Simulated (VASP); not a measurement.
Crystal: AlRh.

```
CELL_PARAMETERS angstrom
2.97732 0.00000 0.00000
0.00000 2.97732 0.00000
0.00000 0.00000 2.97732
ATOMIC_POSITIONS crystal
Rh 0.50000 0.50000 0.50000
Al 0.00000 0.00000 0.00000
```

The cell comes from a database or a generator and needn't be the stable form of this composition.

```yaml
Program: VASP 6.6.1
Task: relaxation of cell and atoms
Functional: PBEsol
Dispersion: D4
Potentials_or_basis: VASP PAW PBE potentials, release 64 (Rh_pv, Al)
Cutoff: 600 eV
k_mesh: 9 × 9 × 9
Occupations: fermi-dirac, width 0.05 eV
Spin: no spin polarisation
```

At the start: pressure -5.2 GPa; volume 13.20 Å³/atom.

Task: Where does the relaxation end?

Result: Over 3 steps the energy falls by 5.3 meV/atom and the volume is 12.88 Å³/atom (-2.4 %); space group Pm-3m (No. 221, to 0.05 Å).

Step by step:
```
step  energy change (eV)  largest force (eV/Å)  pressure (GPa)  volume (Å³)
   1              0.0000                0.0000           -5.21        26.39
   2              0.0167                0.0000            9.40        24.79
   3             -0.0106                0.0000           -0.04        25.76
```

Final structure:
```
Rh Al
1.0
     2.95333    0.00000    0.00000
     0.00000    2.95333    0.00000
     0.00000    0.00000    2.95333
Rh Al
1 1
Direct
  0.50000 0.50000 0.50000
  0.00000 0.00000 0.00000
```

Caveat: the PAW data sets were made with another functional, which shifts forces and pressure a little; pairwise dispersion overbinds metals, which lowers pressure and volume.

Run time: the PBEsol+D4 cell relaxation behind this (2 atoms in its input) needed 11 s of wall time on one MPI rank of Intel Xeon 6975P-C (Granite Rapids). Command: `mpirun -np 1 vasp_std > vasp.out`. The host was shared, so the time is rough.
